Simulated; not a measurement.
**CsGeI3: moving Ge off its site**

CsGeI3, R3m, a = 8.358 Å, c = 10.610 Å (as given, not relaxed at this level: -1.4 GPa, forces to 0.06 eV/Å). The structure is a COD entry; whether it is the stable form wasn't checked. The program: LDA, PAW, 420 eV, Γ-centred 6×6×6 mesh on 5 atoms, Gaussian smearing 0.05 eV; no spin polarisation.

```
CELL_PARAMETERS angstrom
4.17910 2.41280 3.53660
-4.17910 2.41280 3.53660
0.00000 -4.82561 3.53660
ATOMIC_POSITIONS crystal
Cs 0.01000 0.01000 0.01000
Ge 0.53943 0.53943 0.53943
I 0.50693 0.99874 0.50693
I 0.50693 0.50693 0.99874
I 0.99874 0.50693 0.50693
```

Atom 2 (Ge) moves by x along the unit vector (0.000, 0.000, 1.000), with its periodic images; all else is held. y is the free energy of the cell over the start, F the force along the path summed over the moved atoms.

| x (Å) | y (meV) | F (eV/Å) |
| --- | --- | --- |
| -0.5000 | 71.1 | -0.15 |
| -0.3750 | 75.8 | 0.09 |
| -0.2500 | 51.6 | 0.27 |
| -0.1250 | 16.2 | 0.25 |
| 0.0000 | 0.0 | -0.03 |
| 0.1250 | 33.8 | -0.54 |
| 0.2500 | 141.6 | -1.20 |
| 0.3750 | 337.9 | -1.94 |
| 0.4375 | 471.3 | -2.32 |
| 0.5000 | ? | ? |

Fit y = c1 x + c2 x² + c3 x³ to the energies of the other rows, give the force constant, and predict energy and force of the missing row.

Least squares on the rows shown. y = 43.661 x + 1452.2 x² + 2144.2 x³. The force constant is 2 c2 = 2.90 eV/Å² (for all images moving together, not for a lone atom). The force −dy/dx at the missing row is -3.10 eV/Å (computed -2.69). With a term in x⁴ added, the coefficient of x² becomes 1558, 7 % more, which shows how far this figure hangs on the form. At x = 0.5000 the fit asked for gives 652.9 meV. The run gave 627.8 meV, so the fit is 25.1 meV too high, 4 % of the span of the series, against an rms of 4.1 meV on the fitted rows. The row lies outside the fitted range. With a term in x⁴ added, a fit to the same known rows predicts 636.9 meV, so most of the miss is curvature that the known rows already hold.

Time and hardware: 10 of the runs behind this (LDA single point; inputs of 5 atoms) took 24 to 46 s of wall time each (median 26 s), on one thread of Arm Neoverse V1 or Arm Neoverse V2. Launch command: `dft run input.yaml --threads 1 --pin off --max-ram 2560MiB --backend cpu --events-out ev --progress --plain --runs-dir out`. The hosts were shared with other jobs. The program was a development build.
